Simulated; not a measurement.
InRh: the effect of functional

InRh:

```
In Rh
1.0
     3.13076    0.00000    0.00000
     0.00000    3.13076    0.00000
     0.00000    0.00000    3.13076
In Rh
1 1
Direct
  0.50000 0.50000 0.50000
  0.00000 0.00000 0.00000
```

The cell isn't the ideal one: volume scaled by 0.94.

Alike in all runs:

```yaml
Program: an electronic-structure code
Task: single point
Potentials_or_basis: built-in PAW
k_mesh: 8 × 8 × 8
Occupations: fermi-dirac, width 0.05 eV
Spin: no spin polarisation
```

Task: One run gave: pressure 14.1 GPa. Which functional did it use?
A. LDA
B. r2SCAN
C. PBEsol

Result: B.

```tsv
functional	cutoff	pressure (GPa)
LDA	420 eV (not typed: the program's choice for these potentials)	5.8
PBEsol	420 eV (not typed: the program's choice for these potentials)	11.1
r2SCAN	500 eV (not typed: the program's choice for these potentials)	14.1
```

Caveats: the PAW data sets come from PBE, with cores solved anew for the run's functional, which leaves a small shift of forces and pressure.

Runs at the PBE level aren't shown here.

Wall time of the runs with 2 atoms in the input: PBEsol single point, 3 s; LDA single point, 3.2 s; r2SCAN single point, 5.8 s. They ran on 2 threads of Intel Xeon at 2.5 GHz (Skylake/Cascade Lake). Each time covers all that its run computed. The hosts were shared with other jobs. The program was a development build.
